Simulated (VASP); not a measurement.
Crystal: LaTaO4.

```
CELL_PARAMETERS angstrom
1.97307 -7.35294 0.00000
1.97307 7.35294 0.00000
0.00000 0.00000 5.66392
ATOMIC_POSITIONS crystal
La 0.83062 0.16938 0.17770
La 0.16938 0.83062 0.67770
Ta 0.58535 0.41465 0.21570
Ta 0.41465 0.58535 0.71570
O 0.69692 0.30308 0.42330
O 0.30308 0.69692 0.92330
O 0.66350 0.33650 0.95180
O 0.33650 0.66350 0.45180
O 0.53016 0.46984 0.55810
O 0.46984 0.53016 0.05810
O 0.08535 0.91465 0.25000
O 0.91465 0.08535 0.75000
```

| Item | Value |
| --- | --- |
| Program | VASP 6.6.1 |
| Task | relaxation of cell and atoms |
| Functional | PBE |
| Potentials or basis | VASP PAW PBE potentials, release 64 (La, Ta_pv, O) |
| Cutoff | 520 eV |
| k mesh | 7 × 7 × 5 |
| Occupations | gaussian, width 0.1 eV |
| Spin | no spin polarisation |

At the start: pressure 4.5 GPa; volume 13.70 Å³/atom.

Q: Where does the relaxation end?

A: Over 34 steps the energy falls by 10.9 meV/atom and the volume is 14.06 Å³/atom (+2.7 %); space group Cmc2_1 (No. 36, to 0.05 Å).

The path:
```
step  energy change (eV)  largest force (eV/Å)  pressure (GPa)  volume (Å³)
   1              0.0000                0.8908            4.51       164.34
   2              0.1728                1.5384           -7.88       173.68
   3             -0.0825                0.3987           -0.38       167.57
   4             -0.0825                0.3962           -0.28       167.50
   5             -0.1016                0.2487           -0.35       167.60
   6             -0.1025                0.3796           -0.36       167.63
   7             -0.1139                0.1333            0.20       167.12
   8             -0.1141                0.1341            0.29       167.04
   9             -0.1186                0.1153            0.06       167.37
  10             -0.1214                0.0873           -0.26       167.83
  11             -0.1251                0.0650           -0.01       167.75
  12             -0.1266                0.0898            0.25       167.66
  13             -0.1277                0.0708           -0.03       167.99
  14             -0.1277                0.0712           -0.06       168.03
  15             -0.1286                0.0554           -0.06       168.22
  16             -0.1288                0.0479           -0.05       168.33
  17             -0.1292                0.0434            0.05       168.31
  18             -0.1294                0.0511            0.10       168.30
  19             -0.1297                0.0360            0.02       168.38
  20             -0.1299                0.0361           -0.05       168.46
  21             -0.1301                0.0252           -0.02       168.47
  22             -0.1302                0.0257            0.01       168.48
  23             -0.1302                0.0273            0.02       168.48
  24             -0.1303                0.0181            0.00       168.52
  25             -0.1303                0.0288           -0.02       168.57
  26             -0.1304                0.0191            0.00       168.57
  27             -0.1304                0.0231            0.00       168.57
  28             -0.1305                0.0122            0.04       168.58
  29             -0.1305                0.0117            0.06       168.58
  30             -0.1305                0.0219            0.09       168.58
  31             -0.1305                0.0152            0.07       168.58
  32             -0.1306                0.0117           -0.06       168.71
  33             -0.1306                0.0112           -0.06       168.71
  34             -0.1306                0.0090           -0.05       168.70
```

Final structure:
```
CELL_PARAMETERS angstrom
1.98567 -7.49440 0.00000
1.98567 7.49440 0.00000
0.00000 0.00000 5.66818
ATOMIC_POSITIONS crystal
La 0.82444 0.17556 0.16960
La 0.17556 0.82444 0.66960
Ta 0.58465 0.41535 0.21843
Ta 0.41535 0.58465 0.71843
O 0.69845 0.30155 0.42745
O 0.30155 0.69845 0.92745
O 0.66361 0.33639 0.95051
O 0.33639 0.66361 0.45051
O 0.52845 0.47155 0.55701
O 0.47155 0.52845 0.05701
O 0.08861 0.91139 0.25360
O 0.91139 0.08861 0.75360
```

Time and hardware: the PBE cell relaxation behind this (12 atoms in its input) took 51 min of wall time on 4 MPI ranks of Intel Xeon Platinum 8488C (Sapphire Rapids). Command: `mpirun -np 4 vasp_std > vasp.out`. The host was shared with other jobs.
